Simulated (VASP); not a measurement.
# BaO: relaxation of the cell

BaO, Fm-3m (no. 225), 2 atoms in the cell. PBE; PAW potentials Ba_sv_GW, O_GW (PBE set).

What the run is for: choice of potentials; Relaxation passes: 2.

## Input

INCAR.step1:
```
SYSTEM = BaO
GGA = PE
ISMEAR = 0
SIGMA = 0.03
LWAVE = .False.
LCHARG = .False.
NSW = 60
PREC = Accurate
LASPH = .True.
LREAL = .False.
ALGO = Normal
EDIFF = 1E-7
NELM = 120
GGA_COMPAT = .False.
IBRION = 2
ISIF = 3
EDIFFG = -0.005
NELMIN = 4
ENCUT = 730
EFERMI = MIDGAP
```

INCAR.step3, as INCAR.step1 but for:
```
- NSW = 60
- IBRION = 2
- ISIF = 3
- EDIFFG = -0.005
- NELMIN = 4
+ ISIF = 2
```

KPOINTS:
```
k-points
0
Gamma
  7 7 7
```

POSCAR.step1:
```
BaO
1.0
    0.0000000000      2.7500000000      2.7500000000
    2.7500000000      0.0000000000      2.7500000000
    2.7500000000      2.7500000000      0.0000000000
Ba O
1 1
Direct
    0.0000000000      0.0000000000      0.0000000000
    0.5000000000      0.5000000000      0.5000000000
```

Commands (each step's output is kept before the next begins):
```
cat potpaw_PBE.64/Ba_sv_GW/POTCAR potpaw_PBE.64/O_GW/POTCAR > POTCAR
cp INCAR.step1 INCAR
cp POSCAR.step1 POSCAR
mpirun -np 1 vasp_std > vasp.out
cp CONTCAR POSCAR
mpirun -np 1 vasp_std > vasp.out
cp CONTCAR POSCAR
cp INCAR.step3 INCAR
mpirun -np 1 vasp_std > vasp.out
```

## Result

- Volume (A^3): 43.212
- Pressure left (GPa): 0.02
- Ionic steps: 4
- SCF steps in all: 65

Ionic steps (each pass sets up its plane waves anew for its first cell):

| Pass | Step | Energy (eV) | Volume (A^3/atom) | Pressure (GPa) | SCF steps |
|---|---|---|---|---|---|
| 1 | 1 | -13.28563 | 20.7969 | 2.91 | 16 |
| 1 | 2 | -13.29745 | 21.9561 | -1.08 | 10 |
| 1 | 3 | -13.29984 | 21.6061 | 0.00 | 9 |
| 2 | 4 | -13.30122 | 21.6061 | 0.02 | 15 |

The volume after each pass is 21.6061, 21.6061 A^3/atom.

VASP 6.6.1 took 86 s on 1 core (Intel Xeon 6975P-C (Granite Rapids)), a shared host.
